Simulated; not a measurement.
**Na2PH11O8, one structure, two calculations**

Cell: a Materials Project structure (computed, not necessarily an observed phase), taken as it stands.

```cif
data_Na2PH11O8
_symmetry_space_group_name_H-M 'Pmn2_1'
_symmetry_Int_Tables_number 31
_cell_length_a 7.1734
_cell_length_b 6.4387
_cell_length_c 9.3105
_cell_angle_alpha 90.000
_cell_angle_beta 90.000
_cell_angle_gamma 90.000
loop_
_atom_site_label
_atom_site_type_symbol
_atom_site_symmetry_multiplicity
_atom_site_Wyckoff_symbol
_atom_site_fract_x
_atom_site_fract_y
_atom_site_fract_z
Na1 Na 2 a 0.5000 0.5024 0.1526
Na3 Na 2 a 0.5000 0.4608 0.7285
H5 H 2 a 0.5000 0.8983 0.6475
H7 H 4 b 0.7137 0.2179 0.3595
H11 H 4 b 0.6659 0.4515 0.3945
H15 H 4 b 0.8885 0.8137 0.4565
H19 H 4 b 0.7086 0.8518 0.2518
H23 H 4 b 0.7472 0.8661 0.0847
P P 2 a 0.5000 0.8531 0.4980
O29 O 2 a 0.5000 0.6155 0.4844
O31 O 4 b 0.6795 0.9552 0.4370
O35 O 4 b 0.7320 0.3614 0.3248
O39 O 2 a 0.0000 0.7224 0.4597
O41 O 4 b 0.7303 0.7673 0.1647
```

One atom of each set is listed.

First run. Level of theory: DFT, PBE, plane waves and PAW, scalar-relativistic, 420 eV cutoff, Γ-centred 3×3×3 k-points, Fermi–Dirac smearing 0.02 eV.

```tsv
site	V_zz (10²¹ V/m²)	η
Na1	-0.69	0.91
Na3	0.49	0.59
H5	1.58	0.00
H7	3.38	0.12
H11	3.21	0.13
H15	3.15	0.12
H19	3.32	0.12
H23	3.40	0.12
P	0.76	0.94
O29	7.91	0.07
O31	7.65	0.24
O35	-13.35	0.85
O39	-12.51	0.90
O41	-13.48	0.84
```

Second run. The same atoms and settings, except that the functional is r2SCAN and the cutoff is 500 eV.

Task: Given the first result, estimate the second.

Result: 

```
site    V_zz     η  change of V_zz
 Na1   -0.71  0.96           -0.02
 Na3    0.52  0.56           +0.03
  H5    1.55  0.00           -0.03
  H7    3.29  0.13           -0.09
 H11    3.11  0.13           -0.10
 H15    3.04  0.12           -0.11
 H19    3.23  0.13           -0.09
 H23    3.31  0.13           -0.09
   P    0.71  0.99           -0.05
 O29    8.01  0.09           +0.10
 O31    7.90  0.24           +0.25
 O35  -13.68  0.85           -0.33
 O39  -12.84  0.90           -0.33
 O41  -13.85  0.84           -0.37
```

The largest change of V_zz is on O41, from -13.48 to -13.85. In per cent, |V_zz| changes by +3 on Na, -3 to -2 on H, -7 on P, +1 to +3 on O (all sites that start above 0.5).

The lattice is static: at room temperature water may turn and average the couplings of its hydrogen.
For the second run: The largest force is 0.7 eV/Å, so the atoms aren't at the calculated equilibrium and relaxing them would move these values.

Cost: of two timed runs behind this (inputs of 44 atoms), the shorter took 47 s of wall time and the longer 1.7 min, on one thread of Intel Xeon Platinum 8488C (Sapphire Rapids). Launch command: `dft run input.yaml --threads 1 --pin off --max-ram 2560MiB --backend cpu --events-out ev --progress --plain --runs-dir out`. The hosts were shared with other jobs. The program was a development build.
